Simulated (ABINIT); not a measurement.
A calculation with ABINIT 10.8.3 (patched build) of TiCdO3 (native input, structure from a POSCAR):

Contents of run.abi:

```
pp_dirpath "./"
pseudos "Cd.GGA_PBE-JTH.xml, Ti.GGA_PBE-JTH.xml, O.GGA_PBE-JTH.xml"

structure "poscar:POSCAR"
natom 5

ecut 23.0
pawecutdg 45.0
pawxcdev 0

kptopt 1
ngkpt 7 7 7
nshiftk 1
shiftk 0.0 0.0 0.0

ixc 11

nband 26
occopt 3
tsmear 0.05 eV

nstep 100
tolvrs 1.0e-9

iomode 3
prtwf 0
prtden 0
prteig 0
prtebands 0
```

POSCAR

```
TiCdO3
1.0
    3.8869780000      0.0000000000      0.0000000000
    0.0000000000      3.8869780000      0.0000000000
    0.0000000000      0.0000000000      3.8869780000
Cd Ti O
1 1 3
Direct
    0.0000000000      0.0000000000      0.0000000000  Cd
    0.5000000000      0.5000000000      0.5000000000  Ti
    0.0000000000      0.5000000000      0.5000000000  O
    0.5000000000      0.0000000000      0.5000000000  O
    0.5000000000      0.5000000000      0.0000000000  O
```

Potentials or basis: JTH PAW PBE v2.0.

Command:

```console
$ abinit run.abi > log 2>&1
```

The cell comes from a database or a generator and needn't be the stable form of this composition.

Q: Write the same calculation in another form: ASE script, structure from a POSCAR.

A: As run:

The input run.py:

```python
import json, os
import numpy as np
from ase.units import GPa
from ase.calculators.abinit import Abinit, AbinitProfile
from ase.io import read

atoms = read('POSCAR')

profile = AbinitProfile(command='abinit', pp_paths=[os.path.abspath('pseudos')])
params = dict(
    pps='pawxml', xc='PBE',
    ecut=625.8619,
    pawecutdg=1224.5124,
    pawxcdev=0,
    kptopt=1,
    ngkpt=[7, 7, 7],
    nshiftk=1,
    shiftk=[0.0, 0.0, 0.0],
    ixc=11,
    nband=26,
    occopt=3,
    tsmear=0.05,
    nstep=100,
    tolvrs=1e-09,
    prtwf=0,
    prtden=0,
)

atoms.calc = Abinit(profile=profile, directory='run', **params)
energy = atoms.get_potential_energy()
forces = atoms.get_forces()
stress = atoms.get_stress()
print(f'energy {energy:.6f} eV')
print('forces (eV/A)')
print(np.round(forces, 5))
print('stress (GPa, Voigt, tension positive)', np.round(stress / GPa, 4))
json.dump(dict(energy=energy, forces=forces.tolist(), stress=stress.tolist(), cell=atoms.cell.tolist(), frac=atoms.get_scaled_positions(wrap=False).tolist()), open('results.json', 'w'))
```

Contents of POSCAR:

```
TiCdO3
1.0
    3.8869780000      0.0000000000      0.0000000000
    0.0000000000      3.8869780000      0.0000000000
    0.0000000000      0.0000000000      3.8869780000
Cd Ti O
1 1 3
Direct
    0.0000000000      0.0000000000      0.0000000000
    0.5000000000      0.5000000000      0.5000000000
    0.0000000000      0.5000000000      0.5000000000
    0.5000000000      0.0000000000      0.5000000000
    0.5000000000      0.5000000000      0.0000000000
```

Potentials or basis: JTH PAW PBE v2.0.

Launch:

```sh
$ python run.py
```

Both were run:

|  | native input, structure from a POSCAR | ASE script, structure from a POSCAR |
| --- | --- | --- |
| Pressure | -0.8 GPa | -0.8 GPa |
| Band gap on the k mesh | none (metal or under the smearing width) | none (metal or under the smearing width) |

Keys that steer only the numerical path or the files written may differ.

Caveat: semilocal functionals often make such compounds metallic where correlation or magnetic order opens a gap, which also shifts bond lengths; the atomic spheres overlap.

Run times: two timed runs behind this (PBE single point; inputs of 5 atoms) took 1.7 min of wall time each, on one thread of Arm Neoverse V2. The hosts were shared with other jobs.
